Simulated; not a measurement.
Input of a run:

input.yaml

```yaml
crystal:
  lattice:
    - [2.4341575853, 0.0, 0.0]
    - [-1.2170787927, 2.1080423057, 0.0]
    - [0.0, 0.0, 3.84193447]
  atoms:
    - { symbol: Fe, position: [0.6666666667, 0.3333333333, 0.75] }
    - { symbol: Fe, position: [0.3333333333, 0.6666666667, 0.25] }
hamiltonian:
  xc: pbesol
  pseudopotentials: { kind: paw }
kpoints:
  mp_grid: { grid: [12, 12, 7] }
scf:
  occupations: { method: fermi_dirac, width: 0.05 }
output:
  forces: true
  stress: true
  eigenvalues: true
```

Potentials or basis: built-in PAW.

Run with:

```bash
$ dft run input.yaml --threads 2 --pin off --max-ram 5632MiB --backend cpu --events-out ev --progress --plain --runs-dir out
```

Problem. What does it give for the band gap on the k mesh?

Solution. None (metal or under the smearing width).

Problem. What does it give for the pressure?

Solution. -1.4 GPa.

Stress tensor (GPa, compression positive):
```
-2.02  0.00  0.00
 0.00 -2.02  0.00
 0.00  0.00 -0.29
```

Caveat: the run has no spin polarisation; the PAW data sets come from PBE, with cores solved anew for the run's functional, which leaves a small shift of forces and pressure. Spin polarisation is off, so any magnetic state and its effect on volume and gap are missing.

Time and hardware: the PBEsol single point behind this (2 atoms in its input) needed 0.95 s of wall time on 2 threads of Arm Neoverse V2, with a peak memory of 0.29 GiB. The host was shared, so the time is rough. The program was a development build.
